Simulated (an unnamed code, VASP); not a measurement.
CsH: VASP beside the unnamed code

```xyz
2
Lattice="0.0000 3.2165 3.2165 3.2165 0.0000 3.2165 3.2165 3.2165 0.0000" Properties=species:S:1:pos:R:3 pbc="T T T"
Cs    0.0000    0.0000    0.0000
H     3.2165    3.2165    3.2165
```

Alike in both runs: task relaxation of cell and atoms; functional PBEsol; k mesh 8 × 8 × 8; occupations gaussian, width 0.02 eV; no spin polarisation.

```csv
,VASP,unnamed code
version,VASP 6.6.1,unnamed code
potentials or method,"VASP PAW PBE potentials, release 64 (Cs_sv, H)","scalar-relativistic, plane waves, PAW"
plane-wave cutoff (eV),600,420
valence electrons in the cell,10,10
```

```csv
,VASP,unnamed code,unnamed code less VASP
"gap on the k mesh at the Fermi level, each at its own relaxed structure (eV)",2.05,2.07,+0.014
relaxed volume (Å³/atom),30.76,30.62,-0.145
relaxed cell length with the largest relative difference (Å),4.431,4.424,-0.0070
energy change over the relaxation (meV/atom),-6,-7,-0.7
```

Caveats: the PAW data sets were made with another functional, which shifts forces and pressure a little (VASP); spin-orbit coupling is left out, which moves the levels of the heavy elements. A k mesh can miss the band edges.

Cost of the runs:

|  | VASP | unnamed code |
| --- | --- | --- |
| wall time | not given | 4.4 s |
| run on | 1 core | 1 thread |
| processor | Intel Xeon Platinum 8559C (Emerald Rapids) | AMD EPYC 9R14 (Zen 4) |
| launch command | `mpirun -np 1 vasp_std > vasp.out` | `dft run input.yaml --threads 1 --pin off --max-ram 2560MiB --backend cpu --events-out ev --progress --plain --runs-dir out` |

Each time is that of a single run on a host shared with other jobs, which can slow it. The unnamed code's time covers its whole relaxation, of 5 steps. The unnamed code was a development build.
